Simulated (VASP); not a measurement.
Here is a VASP 6.6.1 calculation.

The input INCAR:

```
SYSTEM = LiTaO3
PREC = Accurate
ENCUT = 520
EDIFF = 1E-7
ISMEAR = -1
SIGMA = 0.02
LREAL = .False.
LASPH = .True.
NELM = 100
ALGO = Normal
ISIF = 2
LWAVE = .False.
LCHARG = .False.
LEFG = .True.
```

KPOINTS

```
Automatic mesh
0
Gamma
  5 5 5
  0 0 0
```

File POSCAR:

```
LiTaO3                                  
1.0
    2.5770000000      1.4878316437      4.5943333333
   -2.5770000000      1.4878316437      4.5943333333
    0.0000000000     -2.9756632874      4.5943333333
  Li              Ta              O             
     2     2     6
Direct
     0.2825301093091418    0.2825301093091418    0.2825301093091418
     0.7825301093091419    0.7825301093091419    0.7825301093091419
     0.9993090280057970    0.9993090280057970    0.9993090280057970
     0.4993090280057969    0.4993090280057969    0.4993090280057969
     0.1185574098885312    0.3646639726620631    0.7260394801344701
     0.7260394801344701    0.1185574098885312    0.3646639726620631
     0.3646639726620631    0.7260394801344701    0.1185574098885312
     0.2260394801344700    0.8646639726620629    0.6185574098885311
     0.8646639726620629    0.6185574098885311    0.2260394801344700
     0.6185574098885311    0.2260394801344700    0.8646639726620629
```

Potentials or basis: VASP PAW LDA potentials, release 64 (Li_sv, Ta_pv, O).

Run with:

```sh
$ cat potpaw_LDA.64/Li_sv/POTCAR potpaw_LDA.64/Ta_pv/POTCAR potpaw_LDA.64/O/POTCAR > POTCAR
$ mpirun -np 1 vasp_std > vasp.out
```

Task: Estimate the largest force.

Result: 0.087 eV/Å.

Task: What does it give for the band gap on the k mesh?

Result: 3.63 eV, indirect (least direct gap 3.65 eV).

Forces on the atoms (eV/Å):
```
Li   0.000  0.000  0.001
Li   0.000  0.000  0.001
Ta   0.000  0.000 -0.001
Ta   0.000  0.000 -0.001
O    0.082 -0.030  0.000
O   -0.015  0.086  0.000
O   -0.067 -0.056  0.000
O    0.067 -0.056  0.000
O   -0.082 -0.030  0.000
O    0.015  0.086  0.000
```

Caveat: spin-orbit coupling is left out, which moves the levels of the heavy elements; an odd mesh through Γ misses points on the zone boundary, where band edges often lie.

Time and hardware: the VASP run behind this (10 atoms in its input) took 1.9 min of wall time on one MPI rank of Intel Xeon Platinum 8259CL (Skylake/Cascade Lake). The host was shared, so the time is rough.
